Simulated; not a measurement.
The calculation used an electronic-structure code, DFT PBE, scalar-relativistic, plane waves, PAW. Settings: cutoff 420 eV, Γ-centred meshes spaced at most about 0.3 Å⁻¹, and about 0.25 Å⁻¹ or finer for metals (2π included), Gaussian smearing. Spin is collinear.

These are static total energies at zero pressure.

Problem. Order these relaxed structures of Fe₂O₃ by energy, lowest first, with the energy over the lowest of them.
A.
(parallel moments up to 0.9 μB)
```xyz
10
Lattice="2.3863 1.3777 4.4362 -2.3863 1.3777 4.4362 0.0000 -2.7555 4.4362" Properties=species:S:1:pos:R:3 pbc="T T T"
Fe    0.0000    0.0000   11.2521
Fe    0.0000    0.0000    8.7106
Fe    0.0000    0.0000    2.0564
Fe    0.0000    0.0000    4.5979
O    -0.7473    1.4612    5.5452
O    -0.8918   -1.3777    5.5452
O    -1.6390    0.0834    7.7633
O     0.8918    1.3777    7.7633
O     0.7473   -1.4612    7.7633
O     1.6390   -0.0834    5.5452
```

B.
(parallel moments up to 2.5 μB)
```xyz
10
Lattice="1.3929 -4.6290 0.0000 1.3929 4.6290 0.0000 0.0000 0.0000 6.9262" Properties=species:S:1:pos:R:3 pbc="T T T"
Fe    0.0000    0.0000    0.0000
Fe    0.0000    0.0000    3.4631
Fe    1.3929   -2.3368    5.1946
Fe    1.3929    2.3368    1.7315
O     1.3929    3.8039    5.1946
O     1.3929   -3.8039    1.7315
O     1.3929    1.2582    6.5214
O     1.3929   -1.2582    0.4048
O     1.3929    1.2582    3.8679
O     1.3929   -1.2582    3.0583
```

C.
(parallel moments up to 3.0 μB)
```xyz
5
Lattice="3.6929 0.0000 0.0000 0.0000 3.6929 0.0000 0.0000 0.0000 3.6929" Properties=species:S:1:pos:R:3 pbc="T T T"
Fe    1.8465    1.8465    1.8465
Fe    0.0000    0.0000    0.0000
O     1.8465    0.0000    0.0000
O     0.0000    1.8465    0.0000
O     0.0000    0.0000    1.8465
```

Solution. A (0 meV/atom), B (135 meV/atom), C (553 meV/atom). Forms: A corundum type, R-3c; B Cmcm; C Pm-3m. Counting O atoms around Fe (those within 1.25 times the shortest such distance or 1.15 times the sum of covalent radii; a plus sign parts nearer from farther groups; the shortest distance is added where it is long for a bond; a slash parts the counts of unlike sites): A has Fe 6; B has Fe 6/6+2; C has Fe 6/12 from 2.6 Å. Origin: A, reached from a Materials Project cell, among other starts; B, reached from a Materials Project cell; C, invented. The lowest form computed is the arrangement of A with opposed moments near 3.3 μB (R-3c), 89 meV/atom below it.

In such compounds of Fe a zero gap at this level may well be an artefact, since no Hubbard U is applied. The magnetic state reached may not be the lowest. Cells relaxed within their symmetry can be saddle points. Some structure types and database cells were kept out of the candidates from the start, so a known form may be missing.
